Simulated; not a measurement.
# LaI2: single point with LDA

Crystal: LaI2.

```
CELL_PARAMETERS angstrom
-1.96100 1.96100 6.98500
1.96100 -1.96100 6.98500
1.96100 1.96100 -6.98500
ATOMIC_POSITIONS crystal
La 0.00000 0.00000 0.00000
I 0.63500 0.63500 0.00000
I 0.36500 0.36500 0.00000
```

- Program: an electronic-structure code
- Task: single point
- Functional: LDA
- Potentials or basis: built-in PAW
- Cutoff: 420 eV (not typed: the program's choice for these potentials)
- k mesh: 10 × 10 × 10
- Occupations: gaussian, width 0.1 eV
- Spin: no spin polarisation

The pressure is -2.4 GPa, the largest force is 0.274 eV/Å and the band gap on the k mesh is none (metal or under the smearing width).

Forces on the atoms (eV/Å):
```
La   0.000  0.000  0.000
I    0.000  0.000 -0.274
I    0.000  0.000  0.274
```

Stress tensor (GPa, compression positive):
```
-2.63  0.00  0.00
 0.00 -2.63  0.00
 0.00  0.00 -2.09
```

Levels at points of the mesh, in eV from the Fermi level:
```tsv
k point	band 19	band 20	band 21	band 22	band 23	band 24	band 25	band 26	band 27
(0.00, 0.00, 0.00)	-3.28	-2.67	-2.67	-2.47	-1.24	0.62	0.86	0.91	0.91
(0.00, 0.00, -0.50)	-4.90	-4.87	-4.36	-2.84	0.48	0.85	0.85	1.00	1.09
(0.00, -0.50, 0.00)	-4.04	-3.37	-3.21	-2.53	-0.43	0.76	0.82	0.87	0.99
(-0.50, -0.50, -0.50)	-3.00	-3.00	-2.98	-2.98	-1.26	0.39	0.64	0.91	0.91
```

It took 9.7 s on 2 threads of Arm Neoverse V2 (shared host), peak memory 0.51 GiB.

Caveat: an odd number of electrons without spin polarisation forces a metal; a magnetic or distorted state may lie lower; the PAW data sets come from PBE, with cores solved anew for the run's functional, which leaves a small shift of forces and pressure. The run has no spin-orbit coupling, so splittings on I, La are missing.
